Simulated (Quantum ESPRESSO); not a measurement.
Runs of Quantum ESPRESSO 7.5 on K2S. Symmetry: Fm-3m, No. 225, cubic system. Conventional cell: a = 7.414 Å, b = 7.414 Å, c = 7.414 Å, α = 90.00°, β = 90.00°, γ = 90.00°. K (site symmetry -43m) is surrounded by 4 S at 3.21 Å. S (site symmetry m-3m) has 8 K at 3.21 Å as nearest neighbours. The cell is a database's computed one.

```tsv
level	potentials or basis	cutoff (eV)	form of the LDA correlation	pressure (GPa)
BLYP	PseudoDojo 0.4.1 SR PBE standard	1007	-	(b)
PBEsol	PseudoDojo 0.4.1 SR PBEsol standard	1007	-	(a)
LDA	PseudoDojo 0.4.1 SR LDA standard	980	PW92	-1.8
WC	PseudoDojo 0.4.1 SR PBE standard	1007	-	-0.5
AM05	PseudoDojo 0.4.1 SR PBE standard	1007	-	0.0
```

Alike in all rows: task dielectric tensor; no spin polarisation; cell as given; k mesh 4 × 4 × 4, shifted; smearing fermi-dirac 0.05 eV.

Estimate the missing entries.

(a) -0.6; (b) 1.2.

Caveats: the potentials were made for another functional, which shifts forces and pressure (some runs).

Runs at the PBE level aren't shown here.

Run times: 5 timed runs behind this (inputs of 3 atoms) took 3 to 6.2 min of wall time each (median 5.8 min), on one thread of Intel Xeon Platinum 8375C (Ice Lake). The hosts were shared with other jobs.
